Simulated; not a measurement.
Input, command and steps of a relaxation.

```yaml
crystal:
  lattice:
    - [0.0, 8.1003371467, 7.665490661]
    - [-7.0150977483, -4.0501685734, 7.665490661]
    - [7.0150977483, -4.0501685734, 7.665490661]
  atoms:
    - { symbol: Cd, position: [0.2222957151, 0.5556290484, 0.2222957151] }
    - { symbol: Cd, position: [0.5556290484, 0.5556290484, 0.8889623817] }
    - { symbol: Cd, position: [0.2222957151, 0.2222957151, 0.5556290484] }
    - { symbol: Cd, position: [0.2243679292, 0.8952634413, 0.8876324385] }
    - { symbol: Cd, position: [0.5556290484, 0.2222957151, 0.2222957151] }
    - { symbol: Cd, position: [0.8889623817, 0.5556290484, 0.5556290484] }
    - { symbol: Cd, position: [0.8827223912, 0.2311966105, 0.8828353784] }
    - { symbol: Cd, position: [0.5556290484, 0.8889623817, 0.5556290484] }
    - { symbol: Cd, position: [0.9026598019, 0.8793331859, 0.2256627619] }
    - { symbol: Cd, position: [0.2778512706, 0.611184604, 0.611184604] }
    - { symbol: Cd, position: [0.611184604, 0.611184604, 0.2778512706] }
    - { symbol: Cd, position: [0.2741828071, 0.2792641611, 0.9445693431] }
    - { symbol: Cd, position: [0.2800852583, 0.9370870464, 0.2824019253] }
    - { symbol: Cd, position: [0.611184604, 0.2778512706, 0.611184604] }
    - { symbol: Cd, position: [0.9445179373, 0.611184604, 0.9445179373] }
    - { symbol: Cd, position: [0.9512752821, 0.2841633718, 0.2703534312] }
    - { symbol: Cd, position: [0.611184604, 0.9445179373, 0.9445179373] }
    - { symbol: Cd, position: [0.9445179373, 0.9445179373, 0.611184604] }
    - { symbol: Te, position: [0.3471487294, 0.6804820627, 0.3471487294] }
    - { symbol: Te, position: [0.6804820627, 0.6804820627, 0.013815396] }
    - { symbol: Te, position: [0.3471487294, 0.3471487294, 0.6804820627] }
    - { symbol: Te, position: [0.3414767967, 0.0128618107, 0.0138713992] }
    - { symbol: Te, position: [0.6804820627, 0.3471487294, 0.3471487294] }
    - { symbol: Te, position: [0.013815396, 0.6804820627, 0.6804820627] }
    - { symbol: Te, position: [0.014251002, 0.3414344116, 0.0149070241] }
    - { symbol: Te, position: [0.6804820627, 0.013815396, 0.6804820627] }
    - { symbol: Te, position: [0.0171244434, 0.0171501986, 0.3538339798] }
    - { symbol: Te, position: [0.4027042849, 0.7360376183, 0.7360376183] }
    - { symbol: Te, position: [0.7360376183, 0.7360376183, 0.4027042849] }
    - { symbol: Te, position: [0.4027042849, 0.4027042849, 0.0693709516] }
    - { symbol: Te, position: [0.4027042849, 0.0693709516, 0.4027042849] }
    - { symbol: Te, position: [0.7360376183, 0.4027042849, 0.7360376183] }
    - { symbol: Te, position: [0.0632004043, 0.7375272364, 0.0688381029] }
    - { symbol: Te, position: [0.0693709516, 0.4027042849, 0.4027042849] }
    - { symbol: Te, position: [0.740240481, 0.0771632967, 0.0646364843] }
    - { symbol: Te, position: [0.0725258815, 0.0598597033, 0.7370996825] }
    - { symbol: Te, position: [0.072146961, 0.0602208578, 0.0644813273] }
  host:
    lattice:
      - [4.6767318322, 0.0, 0.0]
      - [-2.3383659161, 4.0501685734, 0.0]
      - [0.0, 0.0, 7.665490661]
    atoms:
      - { symbol: Cd, position: [0.3333333333, 0.6666666667, 0.0002204785] }
      - { symbol: Cd, position: [0.6666666667, 0.3333333333, 0.5002204785] }
      - { symbol: Te, position: [0.3333333333, 0.6666666667, 0.3747795215] }
      - { symbol: Te, position: [0.6666666667, 0.3333333333, 0.8747795215] }
basis:
  ecutwfc: 420
  xc_grid: 2
kpoints:
  mp_grid: { grid: [2, 2, 2], shift: [0.5, 0.5, 0.5] }
hamiltonian:
  xc: pbe
scf:
  occupations: { method: gaussian, width: 0.01 }
output:
  forces: true
  stress: false
  eigenvalues: true
  charged_corrections:
    defect_position: [0.0625, 0.0625, 0.0625]
    epsilon: [[11.856, 0.0, 0.0], [0.0, 11.856, 0.0], [0.0, 0.0, 12.4453]]
relax:
  adjacent_minimum: "off"
  f_tol: 0.025
  max_steps: 45
```

```bash
dft run input.yaml --threads 4 --pin off --max-ram 10240MiB --backend cpu --events-out ev --progress --plain --runs-dir out
```

Method: DFT PBE, scalar-relativistic, plane waves, PAW.

The cell holds a point defect: Te interstitial, neutral.

Of 15 frames 5 are shown, positions in Å and forces in eV/Å; the SCF threshold varies from step to step.

```xyz
37
Lattice="0.0000 8.1003 7.6655 -7.0151 -4.0502 7.6655 7.0151 -4.0502 7.6655" Properties=species:S:1:pos:R:3:forces:R:3 pbc="T T T" step=1 free_energy_over_end_meV_per_atom=52.74
Cd   -2.3384   -1.3501    7.6672   -0.1325   -0.0825   -0.1360
Cd    2.3384   -1.3501   15.3327   -0.0119   -0.0556    0.0239
Cd    2.3384   -1.3501    7.6672    0.1862   -0.0733   -0.1510
Cd   -0.0535   -5.4036   15.3867    0.3332    0.4614   -0.8124
Cd    0.0000    2.7001    7.6672    0.0138    0.0530   -0.0183
Cd    0.0000    2.7001   15.3327   -0.0336    0.0060    0.0645
Cd    4.5713    2.6383   15.3061    0.1689    0.4768   -0.1743
Cd   -2.3384   -1.3501   15.3327   -0.0177   -0.0052    0.0313
Cd   -4.5856    2.8364   15.3897   -0.0195   -0.7560    0.0338
Cd    0.0000   -2.7001   11.4999    0.0212   -0.0883    0.0025
Cd   -2.3384    1.3501   11.4999    0.0141    0.0567   -0.0054
Cd    4.6672   -2.7358   11.4830   -0.2560    0.2670    0.3158
Cd   -4.5927   -2.6704   11.4950   -0.0448   -0.1244    0.2815
Cd    2.3384    1.3501   11.4999    0.0206    0.0505   -0.0610
Cd    2.3384    1.3501   19.1654    0.1079    0.0524   -0.1090
Cd   -0.0969    5.4598   11.5426    0.4545   -0.5041    0.1139
Cd    0.0000   -2.7001   19.1654   -0.0345    0.2161    0.1792
Cd   -2.3384    1.3501   19.1654    0.0638   -0.0346    0.0233
Te   -2.3384   -1.3501   10.5384    0.2003    0.1423   -0.1038
Te   -4.6767    2.7001   10.5384   -0.0227   -0.0776   -0.0064
Te    2.3384   -1.3501   10.5384    0.0190   -0.0153   -0.0053
Te    0.0071    2.6578    2.8225    0.1121    0.8342    1.0046
Te    0.0000    2.7001   10.5384   -0.0201    0.1294    0.0866
Te    0.0000   -5.4002   10.5384    0.0602    0.0463   -0.0939
Te   -2.2906   -1.3278    2.8408   -1.2638   -0.6270    0.3549
Te    4.6767    2.7001   10.5384    0.0294   -0.0839   -0.0113
Te    2.3619   -1.3638    2.9750    0.6034   -0.5218    0.2226
Te    0.0000   -2.7001   14.3711    0.0416   -0.0079    0.0298
Te   -2.3384    1.3501   14.3711   -0.0479    0.0014    0.0399
Te   -2.3384    1.3501    6.7056   -0.0006   -0.0389   -0.0782
Te    2.3384    1.3501    6.7056   -0.0475    0.0764   -0.0244
Te    2.3384    1.3501   14.3711   -0.4074   -0.1811   -0.1281
Te   -4.6909   -2.7540    6.6656    0.3249    0.9416   -0.1856
Te    0.0000   -2.7001    6.7056    0.0001    0.0055    0.1237
Te   -0.0879    5.4219    6.7613    0.5302   -0.1861   -0.2287
Te    4.7509   -2.6403    6.6650   -0.8685   -0.2663   -0.0210
Te    0.0299    0.0794    1.5089   -0.0764   -0.0874   -0.5776
37
Lattice="0.0000 8.1003 7.6655 -7.0151 -4.0502 7.6655 7.0151 -4.0502 7.6655" Properties=species:S:1:pos:R:3:forces:R:3 pbc="T T T" step=5 free_energy_over_end_meV_per_atom=25.42
Cd   -2.2556   -1.2854    7.6229   -0.0105    0.0051    0.0227
Cd    2.3221   -1.3467   15.2755    0.0232   -0.0144    0.0228
Cd    2.2413   -1.2919    7.6298    0.0189    0.0043    0.0255
Cd   -0.0058   -5.4156   15.0114   -0.0168   -0.1079   -0.0172
Cd   -0.0040    2.7786    7.6800    0.0126   -0.0088   -0.0134
Cd   -0.0032    2.6480   15.2887   -0.0004    0.0088    0.0177
Cd    4.5979    2.9179   15.4590   -0.0339   -0.0373   -0.0494
Cd   -2.3217   -1.3378   15.2809   -0.0313   -0.0085    0.0173
Cd   -4.6335    2.9102   15.4416    0.0613   -0.0165   -0.0161
Cd    0.0114   -2.7749   11.4348   -0.0001   -0.0161   -0.0297
Cd   -2.2856    1.2366   11.5391    0.0030    0.0016   -0.0099
Cd    4.6545   -2.8393   11.5096    0.0662    0.0777    0.0079
Cd   -4.6154   -2.8289   11.5372   -0.0671    0.0978    0.0159
Cd    2.2943    1.2331   11.5391   -0.0018    0.0032   -0.0181
Cd    2.2390    1.1336   19.1000    0.0802    0.0061   -0.0207
Cd    0.0156    5.3756   11.4724   -0.0272   -0.0290    0.0211
Cd    0.0000   -2.2549   19.4272   -0.0070   -0.0840   -0.0674
Cd   -2.2502    1.1442   19.0990   -0.0983    0.0174   -0.0413
Te   -2.3325   -1.4275   10.4988    0.0056   -0.0026    0.0062
Te   -4.6408    2.5285   10.4841   -0.0221    0.0136    0.0093
Te    2.3601   -1.4330   10.5034   -0.0035   -0.0026    0.0016
Te    0.0350    2.8917    3.1993    0.0364   -0.1320    0.2554
Te    0.0054    2.6444   10.5474   -0.0001    0.0228    0.0011
Te   -0.0014   -5.4926   10.4941    0.0040    0.0203   -0.0103
Te   -2.4826   -1.5467    2.9624   -0.0142   -0.0046    0.0027
Te    4.6426    2.5372   10.4857    0.0196    0.0217    0.0133
Te    2.4783   -1.5155    2.9518    0.0429   -0.0021   -0.0165
Te   -0.0044   -2.6821   14.3109    0.0106   -0.0472    0.0139
Te   -2.3834    1.3660   14.3856   -0.0202    0.0047    0.0091
Te   -2.3109    1.4093    6.7161   -0.0273   -0.0359    0.0111
Te    2.3142    1.4049    6.7365    0.0207   -0.0167    0.0167
Te    2.3750    1.3594   14.3857    0.0091    0.0104    0.0109
Te   -4.5338   -2.6081    6.5601    0.0112   -0.0530   -0.0530
Te   -0.0059   -2.7376    6.6851   -0.0009   -0.0024   -0.0270
Te   -0.0096    5.5672    6.8910   -0.0239   -0.0409   -0.0625
Te    4.5144   -2.6096    6.5525   -0.0029   -0.0540   -0.0522
Te   -0.0307    0.5397    1.5995   -0.0160    0.4011    0.0022
37
Lattice="0.0000 8.1003 7.6655 -7.0151 -4.0502 7.6655 7.0151 -4.0502 7.6655" Properties=species:S:1:pos:R:3:forces:R:3 pbc="T T T" step=8 free_energy_over_end_meV_per_atom=12.04
Cd   -2.2740   -1.3318    7.6483   -0.0535   -0.0275    0.0171
Cd    2.3256   -1.3368   15.2780    0.0031   -0.0095    0.0130
Cd    2.2671   -1.3447    7.6558    0.0678   -0.0308    0.0264
Cd   -0.0171   -5.3942   14.7886    0.0161    0.0925   -0.0328
Cd   -0.0016    2.7547    7.6637    0.0071    0.0155   -0.0129
Cd   -0.0047    2.6383   15.2706    0.0015   -0.0026    0.0021
Cd    4.6472    2.9282   15.4477   -0.0087   -0.0702   -0.0999
Cd   -2.3188   -1.3249   15.2783   -0.0039   -0.0074    0.0119
Cd   -4.6935    2.9375   15.4104    0.0121   -0.1200   -0.0512
Cd    0.0179   -2.8048   11.3993    0.0027    0.0047    0.0126
Cd   -2.2805    1.2232   11.5444   -0.0045    0.0212   -0.0019
Cd    4.6290   -2.8616   11.5808   -0.0430   -0.0037   -0.0131
Cd   -4.5621   -2.8546   11.6263    0.0495    0.0002    0.0172
Cd    2.2883    1.2205   11.5462    0.0098    0.0221   -0.0060
Cd    2.2924    1.1169   19.0141    0.0916    0.0281   -0.0472
Cd    0.0152    5.3561   11.4636    0.0020   -0.0498    0.0182
Cd   -0.0066   -2.2710   19.3717    0.0015   -0.2555   -0.1290
Cd   -2.3179    1.1428   18.9934   -0.0655    0.0114   -0.0417
Te   -2.3359   -1.4500   10.5157    0.0020    0.0059   -0.0038
Te   -4.6297    2.5097   10.4653   -0.0018    0.0331   -0.0128
Te    2.3743   -1.4529   10.5196    0.0155   -0.0060    0.0120
Te    0.0614    2.8346    3.7735    0.0174   -0.0042    0.1087
Te    0.0062    2.6301   10.5398    0.0007    0.0205    0.0131
Te   -0.0006   -5.5226   10.4775    0.0086    0.0128   -0.0145
Te   -2.4178   -1.5143    2.9282   -0.0433    0.0306   -0.0141
Te    4.6263    2.5259   10.4637    0.0044    0.0299   -0.0089
Te    2.4152   -1.4661    2.8973   -0.0246    0.0563   -0.0106
Te   -0.0013   -2.6512   14.2745    0.0083   -0.0139   -0.0370
Te   -2.4088    1.3778   14.3883    0.0047   -0.0102   -0.0024
Te   -2.3351    1.3641    6.7823   -0.0643   -0.0714    0.0377
Te    2.3449    1.3567    6.8149    0.0615   -0.0602    0.0570
Te    2.3999    1.3711   14.3938   -0.0398   -0.0215   -0.0177
Te   -4.5288   -2.6519    6.4746   -0.0189   -0.0014   -0.0387
Te   -0.0034   -2.7431    6.6746    0.0033    0.0007    0.0099
Te   -0.0229    5.5413    6.8462    0.0305   -0.0436    0.0042
Te    4.5102   -2.6599    6.4548    0.0001   -0.0934   -0.0215
Te   -0.0696    1.0047    1.6324   -0.0502    0.5175    0.2570
37
Lattice="0.0000 8.1003 7.6655 -7.0151 -4.0502 7.6655 7.0151 -4.0502 7.6655" Properties=species:S:1:pos:R:3:forces:R:3 pbc="T T T" step=11 free_energy_over_end_meV_per_atom=2.03
Cd   -2.3597   -1.4389    7.6339   -0.0072   -0.0270   -0.0138
Cd    2.3588   -1.3755   15.2482    0.0132   -0.0048   -0.0045
Cd    2.3870   -1.5013    7.6718    0.0192   -0.0236    0.0159
Cd   -0.0354   -5.3160   14.8128    0.0017    0.0428    0.0315
Cd    0.0075    2.6358    7.6164    0.0085    0.0111   -0.0246
Cd   -0.0088    2.6400   15.2678   -0.0030    0.0202    0.0059
Cd    4.6682    2.7322   15.3470   -0.0012   -0.0667    0.0116
Cd   -2.3114   -1.3411   15.2848   -0.0243   -0.0145   -0.0055
Cd   -4.6928    2.8153   15.3586   -0.0296   -0.0557    0.0127
Cd    0.0089   -2.8001   11.3628    0.0012    0.0136   -0.0305
Cd   -2.2868    1.2659   11.5103   -0.0181    0.0007   -0.0112
Cd    4.5659   -2.8687   11.5358   -0.0494   -0.0269   -0.0535
Cd   -4.4823   -2.7928   11.6987    0.0386    0.0201    0.0153
Cd    2.2980    1.2605   11.4975   -0.0018   -0.0044   -0.0180
Cd    2.3306    1.1779   19.0086   -0.0308    0.0242    0.0260
Cd   -0.0049    5.3470   11.4740    0.0058   -0.0042    0.0020
Cd    0.0066   -2.3038   19.2456    0.0021    0.0434   -0.0319
Cd   -2.4092    1.2404   18.9650    0.0000    0.0417    0.0121
Te   -2.3212   -1.4174   10.4970    0.0225    0.0144   -0.0206
Te   -4.6053    2.5865   10.4272    0.0118    0.0029   -0.0001
Te    2.3511   -1.4324   10.5242   -0.0322    0.0089    0.0055
Te    0.2536    3.0365    4.1967    0.0130   -0.2565   -0.2360
Te    0.0079    2.6467   10.5091    0.0050   -0.0017   -0.0181
Te   -0.0118   -5.5142   10.4700   -0.0104    0.0012    0.0006
Te   -2.3976   -1.5169    2.8574    0.0158   -0.0117    0.0121
Te    4.6231    2.6072   10.4607    0.0000    0.0126    0.0113
Te    2.3283   -1.3513    2.8778   -0.0307    0.0271   -0.0028
Te    0.0029   -2.6109   14.2219   -0.0036    0.0134   -0.0029
Te   -2.3923    1.3504   14.3611   -0.0064    0.0048   -0.0062
Te   -2.3576    1.2510    6.7311    0.0341    0.0243   -0.0320
Te    2.4136    1.2190    6.8891    0.0213   -0.0302    0.0228
Te    2.3575    1.3249   14.3455    0.0048    0.0001   -0.0087
Te   -4.6516   -2.7150    6.5146    0.0209    0.0116    0.0041
Te    0.0042   -2.7504    6.6808   -0.0035   -0.0131    0.0023
Te    0.0154    5.4402    6.8010    0.0432    0.0564    0.0812
Te    4.6241   -2.7948    6.4768   -0.0252    0.0042   -0.0029
Te   -0.2940    1.4622    1.9168   -0.0052    0.1412    0.2511
37
Lattice="0.0000 8.1003 7.6655 -7.0151 -4.0502 7.6655 7.0151 -4.0502 7.6655" Properties=species:S:1:pos:R:3:forces:R:3 pbc="T T T" step=15 free_energy_over_end_meV_per_atom=0.00
Cd   -2.3577   -1.4113    7.5597    0.0056   -0.0020    0.0038
Cd    2.3849   -1.3943   15.2376    0.0039    0.0040    0.0052
Cd    2.3774   -1.5592    7.6748   -0.0058    0.0007    0.0046
Cd   -0.1022   -5.2890   14.9173    0.0054   -0.0050   -0.0021
Cd    0.0752    2.6514    7.4559   -0.0025   -0.0051    0.0086
Cd   -0.0260    2.6373   15.2739    0.0036    0.0043   -0.0038
Cd    4.6321    2.6392   15.3557   -0.0055    0.0031    0.0011
Cd   -2.2766   -1.3139   15.3379   -0.0060   -0.0005    0.0012
Cd   -4.6663    2.8188   15.3922    0.0009    0.0025   -0.0053
Cd   -0.0114   -2.7928   11.3693    0.0017    0.0081   -0.0095
Cd   -2.2693    1.3336   11.4764    0.0033   -0.0014   -0.0059
Cd    4.3835   -2.9670   11.4802   -0.0132    0.0078   -0.0042
Cd   -4.2536   -2.7808   11.7600    0.0044    0.0079    0.0050
Cd    2.2897    1.3178   11.4583   -0.0069   -0.0077   -0.0043
Cd    2.2377    1.1826   19.0894    0.0052   -0.0050   -0.0005
Cd    0.0010    5.3412   11.4523   -0.0068   -0.0115    0.0045
Cd    0.0391   -2.3856   19.2725    0.0048    0.0012    0.0002
Cd   -2.4450    1.2735   19.0076    0.0008   -0.0020    0.0056
Te   -2.2445   -1.3422   10.4309   -0.0009   -0.0031    0.0000
Te   -4.6142    2.6136   10.4236   -0.0030   -0.0009   -0.0026
Te    2.2781   -1.3939   10.5111    0.0037    0.0027    0.0046
Te    0.4544    2.9457    4.1479    0.0090   -0.0031    0.0059
Te    0.0211    2.6755   10.4078    0.0027    0.0010   -0.0099
Te   -0.0532   -5.4978   10.4763    0.0006    0.0013   -0.0006
Te   -2.4506   -1.6015    2.8629    0.0030   -0.0106    0.0004
Te    4.6680    2.6256   10.5100   -0.0012    0.0007   -0.0056
Te    2.3143   -1.2926    2.9040   -0.0002    0.0020   -0.0026
Te    0.0046   -2.6096   14.2316   -0.0021   -0.0050    0.0063
Te   -2.3992    1.3546   14.3390    0.0001    0.0000    0.0057
Te   -2.3332    1.2792    6.6450    0.0085    0.0042    0.0003
Te    2.5012    1.1812    6.9300   -0.0032   -0.0001    0.0005
Te    2.3210    1.3043   14.3143   -0.0018    0.0015    0.0012
Te   -4.7027   -2.6846    6.5856   -0.0026    0.0018   -0.0028
Te   -0.0072   -2.7669    6.6552    0.0003    0.0000   -0.0014
Te    0.0431    5.4794    6.8266    0.0027   -0.0068   -0.0040
Te    4.6148   -2.8474    6.5200    0.0013   -0.0015   -0.0043
Te   -0.4384    1.4739    2.0055   -0.0100    0.0169    0.0047
```

The run took 49 min on 4 threads of Intel(R) Xeon(R) Processor @ 2.50GHz (Skylake/Cascade Lake), on a shared host, peak memory 7.9 GiB.